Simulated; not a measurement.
# From the elastic tensor of ScAl$_{2}$ to moduli and sound speeds

All numbers below come from an electronic-structure code, DFT PBE, scalar-relativistic, plane waves, PAW. Settings: 420 eV plane-wave cutoff, Γ-centred 8×8×8 mesh, Fermi-Dirac smearing of 0.15 eV. No spin polarisation.

The structure is cubic, space group Fd-3m (No. 227). The conventional cell has a = 7.590 Å, b = 7.590 Å, c = 7.590 Å, α = 90.00°, β = 90.00°, γ = 90.00°. Sc (site symmetry -43m) is surrounded by 12 Al at 3.15 Å and 4 Sc at 3.29 Å. Around Al (site symmetry -3m) lie 6 Al at 2.68 Å.

In a metal, frequencies and elastic constants depend on the k mesh and the smearing, soft modes and shear constants most.

Relaxed-ion constants (GPa, on the Cartesian axes of the calculation):
C11 = 186.1, C12 = 37.9, C13 = 37.9, C22 = 186.1, C23 = 37.9, C33 = 186.1, C44 = 65.8, C55 = 65.8, C66 = 65.8 GPa; the others vanish.

Density 3.006 g/cm³; 6 atoms in 109.30 Å³.

The values that follow are for a polycrystal of randomly turned grains, by Hill's mean where one number stands.

```
Bulk modulus, Voigt / Reuss / Hill          : 87.3 / 87.3 / 87.3 GPa
Shear modulus, Voigt / Reuss / Hill         : 69.1 / 68.9 / 69.0 GPa
Young's modulus                             : 164 GPa
Poisson ratio                               : 0.187
Pugh ratio B/G                              : 1.26 (under 1.75, the rule of thumb for brittle)
Universal anisotropy index                  : 0.02
Longitudinal and transverse sound speeds    : 7723 and 4792 m/s
Debye temperature from the mean sound speed : 598 K
```

Whether ScAl2 exists in this form wasn't checked.

Cost: 1 run of about 1.4 core-minutes, on Intel Xeon 6975P-C (Granite Rapids) (shared hosts).

ScAl2 resists shear strongly for its modest bulk modulus. C12 lies well below C44, so the Cauchy pressure is negative, which central pair forces alone would not give at equilibrium. This suggests an angular, partly covalent contribution to the bonding. The likely source is the Al framework of corner-sharing tetrahedra in this cubic Laves structure, where the Al–Al contacts of 2.68 Å are shorter than in fcc aluminium. Electron transfer from the more electropositive Sc and Sc d–Al p hybridisation probably strengthen it.

The near-isotropy is not imposed by cubic symmetry; it arises because the two independent shear stiffnesses happen to be similar. The constants satisfy the Born criteria, so the lattice is stable against small homogeneous strains, which says nothing about phonons at finite wavevector. The low Pugh ratio fits the brittleness typical of Laves phases, but that brittleness stems largely from difficult dislocation motion in a complex, close-packed structure, which elastic constants do not probe.
